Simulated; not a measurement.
Crystal: LuAl3.

```
Lu Al
1.0
     4.16854    0.00000    0.00000
     0.00000    4.16854    0.00000
     0.00000    0.00000    4.16854
Lu Al
1 3
Direct
  0.00000 0.00000 0.00000
  0.50000 0.00000 0.50000
  0.50000 0.50000 0.00000
  0.00000 0.50000 0.50000
```

The cell comes from a database or a generator and needn't be the stable form of this composition.

Base run:

* Program: an electronic-structure code
* Functional: r2SCAN
* Potentials or basis: all-electron LAPW, scalar-relativistic
* Cutoff: 170 eV
* Density cutoff: 680 eV
* Basis error allowed: 0.002 eV/atom
* k mesh: 7 × 7 × 7
* Occupations: fermi-dirac, width 0.05 eV
* Spin: no spin polarisation

Its results: pressure -0.6 GPa.

After a change of settings the same cell gave: pressure -4.1 GPa. Which change was it?
A. functional from r2SCAN to LDA
B. functional from r2SCAN to PBEsol
C. functional from r2SCAN to PBEsol; basis error allowed from 0.002 eV/atom to 0.001 eV/atom

A.

Not every run made on this cell is shown here.

Wall time of the runs with 4 atoms in the input: PBEsol single point, 7.2 s; PBEsol band structure, 9.8 s; LDA band structure, 9.9 s; r2SCAN band structure, 13 s. They ran on 2 threads of Arm Neoverse V1 or Arm Neoverse V2. This isn't a like-for-like benchmark. The hosts were shared, and the program was a development build.
